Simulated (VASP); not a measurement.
The system is Te2Pd (Merenskyite).

```
CELL_PARAMETERS angstrom
4.03650 0.00000 0.00000
-2.01825 3.49571 0.00000
0.00000 0.00000 5.12620
ATOMIC_POSITIONS crystal
Te 0.33333 0.66667 0.25000
Te 0.66667 0.33333 0.75000
Pd 0.00000 0.00000 0.00000
```

```yaml
Program: VASP 6.6.1
Task: relaxation of cell and atoms
Functional: PBEsol
Potentials_or_basis: VASP PAW PBE potentials, release 64 (Te, Pd)
Cutoff: 600 eV
k_mesh: 12 × 12 × 7
Occupations: methfessel-paxton, width 0.1 eV
Spin: no spin polarisation
```

At the start: pressure 2.4 GPa; volume 24.11 Å³/atom.

Problem. How do energy, volume and symmetry change on relaxing?

Solution. Over 11 steps the energy falls by 19.8 meV/atom and the volume is 23.87 Å³/atom (-1.0 %); space group P-3m1 (No. 164, to 0.05 Å).

The path:
```tsv
step	energy change (eV)	largest force (eV/Å)	pressure (GPa)	volume (Å³)
1	0.0000	0.7294	2.44	72.33
2	-0.0037	0.0023	-3.63	76.25
3	-0.0272	0.3281	-0.97	74.30
4	-0.0428	0.2413	-0.75	73.53
5	-0.0570	0.0543	0.29	71.27
6	-0.0582	0.0044	0.05	71.75
7	-0.0582	0.0106	0.02	71.80
8	-0.0590	0.0059	-0.11	71.79
9	-0.0592	0.0216	-0.22	71.78
10	-0.0589	0.0246	0.38	71.28
11	-0.0593	0.0060	0.01	71.61
```

Final structure:
```xyz
3
Lattice="4.0410 0.0000 0.0000 -2.0205 3.4996 0.0000 0.0000 0.0000 5.0637" Properties=species:S:1:pos:R:3 pbc="T T T"
Te    0.0000    2.3331    1.3531
Te    2.0205    1.1665    3.7106
Pd   -2.0205    3.4996    0.0000
```

Caveat: the PAW data sets were made with another functional, which shifts forces and pressure a little.

The PBEsol cell relaxation behind this (3 atoms in its input) needed 9.8 min on one MPI rank of Intel Xeon Platinum 8488C (Sapphire Rapids). Launch command: `mpirun -np 1 vasp_std > vasp.out`. The host was shared with other jobs, which can slow a run.
